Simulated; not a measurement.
**¹⁷O NMR of the central transition in SnO2**

Cell: a computed structure from the Materials Project (it need not be an observed phase).

Space group P4_2/mnm (No. 136); a = 4.7648, c = 3.2075 Å.

| site | Wyckoff | site symmetry | x | y | z |
| --- | --- | --- | --- | --- | --- |
| Sn | 2a | m.mm | 0.5000 | 0.5000 | 0.5000 |
| O | 4f | m.2m | 0.1940 | 0.8060 | 0.5000 |

One atom of each set is listed.

Computed with an electronic-structure code: DFT, r2SCAN, plane waves and PAW, scalar-relativistic, 500 eV cutoff, Γ-centred 7×7×10 k-points, Fermi–Dirac smearing 0.01 eV.

¹⁷O has I = 5/2 and Q = -25.58 mb (Pyykkö 2018); at 18.8 T its Larmor frequency is ν₀ = 108.6 MHz. Only the quadrupole interaction is simulated: positions count from each site's isotropic chemical shift, and J coupling is left out, as are shift anisotropy and dipolar coupling, which fast spinning averages.

Simulated pattern of one O site (fast magic-angle spinning, Gaussian broadening 0.2 kHz):

(offset (kHz), height): (-6.142, 0), (-5.993, 0), (-5.844, 4), (-5.694, 6), (-5.545, 6), (-5.396, 6), (-5.247, 6), (-5.097, 6), (-4.948, 7), (-4.799, 7), (-4.649, 7), (-4.500, 7), (-4.351, 7), (-4.202, 8), (-4.052, 9), (-3.903, 21), (-3.754, 51), (-3.605, 77), (-3.455, 81), (-3.306, 63), (-3.157, 54), (-3.007, 49), (-2.858, 46), (-2.709, 45), (-2.560, 44), (-2.410, 44), (-2.261, 44), (-2.112, 45), (-1.963, 46), (-1.813, 48), (-1.664, 51), (-1.515, 55), (-1.365, 63), (-1.216, 78), (-1.067, 100), (-0.918, 90), (-0.768, 64), (-0.619, 23), (-0.470, 2), (-0.321, 0)

Problem. Which |C_Q| and η does the pattern imply?

Solution. The pattern spans 5.22 kHz before broadening and its centre of gravity is at -2.35 kHz, which fixes P_Q; the places of the horns and steps fix η. That gives P_Q = 6.53 MHz, |C_Q| = 6.51 MHz and η = 0.11. The sign of C_Q can't be read from the pattern.

At O V_zz stands upright on the plane through its three neighbours (within 1°).

Without spin–orbit coupling (the program notes it for Sn) the gradients can shift by some per cent, and by up to a factor of two, as the program warns.

Cost: the run behind this (6 atoms in its input) took 45 s of wall time on one thread of Arm Neoverse N1, with a peak memory of 0.56 GiB. Command: `dft run input.yaml --threads 1 --pin off --max-ram 3072MiB --backend cpu --events-out ev --progress --plain --runs-dir out`. The host was shared with other jobs. The program was a development build.
